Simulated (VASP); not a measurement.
**HfRu: single point with PBE**

HfRu:

```
Hf Ru
1.0
     3.35302    0.00000    0.00000
     0.00000    3.35302    0.00000
     0.00000    0.00000    3.35302
Hf Ru
1 1
Direct
  0.00000 0.00000 0.00000
  0.50000 0.50000 0.50000
```

```
Program             : VASP 6.6.1
Task                : single point
Functional          : PBE
Potentials or basis : VASP PAW PBE potentials, release 64 (Hf_pv, Ru_pv)
Cutoff              : 520 eV
k mesh              : 14 × 14 × 14
Occupations         : gaussian, width 0.1 eV
Spin                : no spin polarisation
```

```yaml
Pressure: -16.2 GPa
Band_gap_on_the_k_mesh: none (metal or under the smearing width)
```

Levels at points of the mesh, in eV from the Fermi level:
| k point | band 10 | band 11 | band 12 | band 13 | band 14 | band 15 |
| --- | --- | --- | --- | --- | --- | --- |
| (0.00, 0.00, 0.00) | -1.42 | -1.42 | -1.42 | 1.89 | 1.89 | 4.97 |
| (0.50, 0.00, 0.00) | -1.58 | -1.58 | -0.81 | -0.61 | 0.88 | 1.41 |
| (0.50, 0.50, 0.00) | -2.71 | -0.02 | 0.59 | 0.91 | 0.91 | 2.52 |
| (0.50, 0.50, 0.50) | -1.56 | -1.56 | -1.56 | 0.04 | 0.04 | 5.52 |

It took 39 s on 1 thread of Intel(R) Xeon(R) 6975P-C (Granite Rapids), with other jobs on the host, peak memory 0.22 GiB.

Caveat: so large a pressure means that the cell lies far from this level's equilibrium, or that cutoff or potentials fall short. The run has no spin-orbit coupling, so splittings on Hf are missing.
